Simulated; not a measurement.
# Does TiPb2O4 in I4/mmm form from PbO and TiO2?

Plane-wave DFT with scalar-relativistic PAW potentials, cutoff 420 eV, Γ-centred meshes chosen by cell and gap, Gaussian smearing with energies taken to zero width. Every cell was relaxed (cell and atoms) in a run of its own, within the symmetry of its start. Functional: PBEsol.

The ternary relaxed to I4/mmm, 7 atoms in the computed cell, a = 3.885 Å, c = 12.811 Å; sites (symmetry × multiplicity) Ti 4/mmm × 2, Pb 4mm × 4, O 4mm × 4 + mmm. × 4.

Total energies hold large constants for each element; a whole number of eV per atom of each element is taken off below, which cancels in a balanced reaction.

| compound | lowest structure computed | structures tried | V (Å³/atom) | gap on mesh (eV) | E (eV per formula unit, common shift removed) |
| --- | --- | --- | --- | --- | --- |
| TiPb2O4 | I4/mmm | 1 | 13.81 | 1.29 | -14.5484 |
| PbO | P4/nmm | 3 | 20.18 | 1.23 | -2.4548 |
| TiO2 | I4_1/amd | 6 | 11.31 | 2.15 | -9.8667 |

Question: Balance the reaction and work out its energy at 0 K.

Answer: The balance is 2 PbO + TiO2 → TiPb2O4. ΔE = 0.228 eV per formula unit, 33 meV/atom, and the volume changes by -15.7 %. This form of the ternary lies above these binaries, so at 0 K it is at best metastable, by at least this much: a few tens of meV per atom are within reach of entropy at synthesis temperatures (k_BT is 86 meV at 1000 K), though mixing entropy favours a disordered solid solution, not this ordered cell. The ternary is denser, so pressure favours it: ΔE/ΔV with rigid cells gives about 2 GPa, a scale only, since the binaries may first turn into denser forms of their own. Against the elements it is bound by 1.95 eV/atom, 60 times the size of this reaction energy: the binaries together are bound more strongly still, and stability is decided by the small difference. A lower form of a binary that wasn't tried would raise the value, and a lower form of the ternary would lower it.

Spin-orbit coupling is left out, which matters for the bands of heavy elements. For Tl, Pb and Bi spin-orbit coupling shifts energies too.

Time and hardware: 6 timed runs behind this took 1.5 s to 2.1 min of wall time each (median 16 s), on 1 to 4 threads of AMD EPYC (Zen 3) or Intel Xeon 6975P-C (Granite Rapids), where recorded. Launch command of the longest: `dft run input.yaml --threads 1 --pin off --max-ram 2560MiB --backend cpu --events-out ev --progress --plain --runs-dir out`. Some hosts were shared with other jobs. The program was a development build.
